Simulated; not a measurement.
Two runs on Ac

The cell comes from COD entry 9008458, which wasn't checked; take it as a given geometry. The listed cell was then made from it by scaling, straining or moving an atom.

First run: DFT, PBE, all-electron PAW with datasets made for the crystal, scalar-relativistic.

```yaml
crystal:
  lattice:
    - [0.0, 2.6156675, 2.6555]
    - [2.6156675, 0.0, 2.6555]
    - [2.6156675, 2.6156675, 0.0]
  atoms:
    - { symbol: Ac, position: [0.0, 0.0, 0.0] }
kpoints:
  mp_grid: { grid: [11, 11, 11] }
scf:
  occupations: { method: fermi_dirac, width: 0.05 }
hamiltonian:
  xc: pbe
  pseudopotentials: { kind: all_electron, datasets: crystal }
output:
  forces: true
  stress: true
  eigenvalues: true
  efg: { contact_densities: true }
```

Result: converged; pressure 7.78 GPa; 7 SCF iterations.

No spin–orbit coupling, which matters for the heavy atoms here.

The input is then changed:

```diff
@@ -10,7 +10,9 @@
 scf:
   occupations: { method: fermi_dirac, width: 0.05 }
+  n_extra_bands: 2
 hamiltonian:
-  xc: pbe
+  xc: revpbe
   pseudopotentials: { kind: all_electron, datasets: crystal }
+  hubbard: { sites: [{ species: Ac, l: f, u_eff: 2.0 }], double_counting: fll }
 output:
   forces: true
```

Q: What does the second run give?

A: It was refused before any iteration. The program says:
```
Error: 2 input errors — fix all and re-run
  2. hamiltonian.pseudopotentials.datasets: crystal with hamiltonian.hubbard without hamiltonian.hubbard.projectors: augmentation-sphere — beside datasets made for the crystal a Hubbard term projects on shells inside the augmentation spheres: set hamiltonian.hubbard.projectors: augmentation-sphere, with a U that was fitted under it, at the same cutoff radius
```
